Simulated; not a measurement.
TlBr with fluorine replacing Br: Gradients around a point defect

Defect: fluorine replacing Br, neutral cell, 24 atoms; a supercell of TlBr (space group Cmcm) built from a computed structure from the Materials Project (it need not be an observed phase), with the ions relaxed around the defect (PBE).

```cif
data_Tl12Br11F
_symmetry_space_group_name_H-M 'Amm2'
_symmetry_Int_Tables_number 38
_cell_length_a 9.9435
_cell_length_b 13.2585
_cell_length_c 12.4445
_cell_angle_alpha 90.000
_cell_angle_beta 90.000
_cell_angle_gamma 90.000
loop_
_atom_site_label
_atom_site_type_symbol
_atom_site_symmetry_multiplicity
_atom_site_Wyckoff_symbol
_atom_site_fract_x
_atom_site_fract_y
_atom_site_fract_z
Tl1 Tl 4 c 0.2488 0.5000 0.2216
Tl3 Tl 8 f 0.2672 0.6532 0.7164
Tl7 Tl 2 b 0.5000 0.5000 0.4776
Tl8 Tl 2 a 0.0000 0.5000 0.4445
Tl9 Tl 4 e 0.5000 0.6678 0.9485
Tl10 Tl 4 d 0.0000 0.6672 0.9497
F F 2 b 0.5000 0.5000 0.6740
Br14 Br 2 a 0.0000 0.5000 0.6963
Br15 Br 4 e 0.5000 0.6677 0.1975
Br16 Br 4 d 0.0000 0.6792 0.2052
Br19 Br 4 c 0.2549 0.5000 0.9658
Br21 Br 8 f 0.2489 0.6673 0.4663
```

One atom of each set is listed; the run and its k-mesh use a cell of 24 atoms with edges of 9.09, 12.44, 9.94 Å.

Method: Kohn–Sham DFT, PBE, plane waves and PAW, scalar-relativistic, 420 eV cutoff, Γ-centred 3×3×2 k-points, Fermi–Dirac smearing 0.01 eV.

C_Q = eQV_zz/h, which is 24.18 MHz for Q = 1 b and V_zz = 10²¹ V/m²; η = (V_xx − V_yy)/V_zz.

Moments used: Q(79Br) = 308.7 mb. A dash for C_Q marks nuclei without such a moment.

Question: What gradients do the nuclei at and around the defect feel?

Answer: The run is not spin-polarised.

| site | atoms alike | distance (Å) | V_zz (10²¹ V/m²) | η | C_Q (MHz) |
| --- | --- | --- | --- | --- | --- |
| F | 1 | 0.00 | 1.40 | 0.62 | – |
| Tl7 | 1 | 2.44 | -11.90 | 0.36 | – |
| Tl3 | 4 | 3.13 | 8.95 | 0.49 | – |
| Tl9 | 2 | 4.08 | 3.91 | 0.59 | – |
| Br21 | 4 | 4.22 | -2.24 | 0.62 | -16.7 |
| Br19 | 2 | 4.37 | 1.54 | 0.48 | 11.5 |
| Tl10 | 2 | 6.43 | 2.56 | 0.27 | – |
| Br16 | 2 | 6.55 | -1.80 | 0.00 | -13.4 |

The nearest sites are listed, then the nearest (where missing) and the farthest of each element: 8 of 12 sites, with |V_zz| up to 4.04 on the others.

In the pure host the sites of Br and Tl aren't cubic and carry a gradient already, which isn't given here, so their values aren't the defect's effect alone.

The impurity has 1 Tl at 2.44 Å; also 4 Tl at 3.13 Å.

The defect repeats with the cell of 24 atoms, so it feels its images. Tl10 and Br16 lie about as near to a second image as to the first, so V_zz and η there (zeros too) aren't those beside a lone defect. The relaxation keeps the site symmetry mm2 of the start, so the impurity can move only along its axis; a start off the site could end lower. Spin–orbit coupling is left out, which by the program's warning shifts gradients at and beside Tl by some per cent, and by up to a factor of two.

The run behind this (24 atoms in its input) needed 11 min on one thread of Arm Neoverse V1. Launch command: `dft run input.yaml --threads 1 --pin off --max-ram 3072MiB --backend cpu --events-out ev --progress --plain --runs-dir out`. The machine was shared, so the time is rough. The program was a development build.
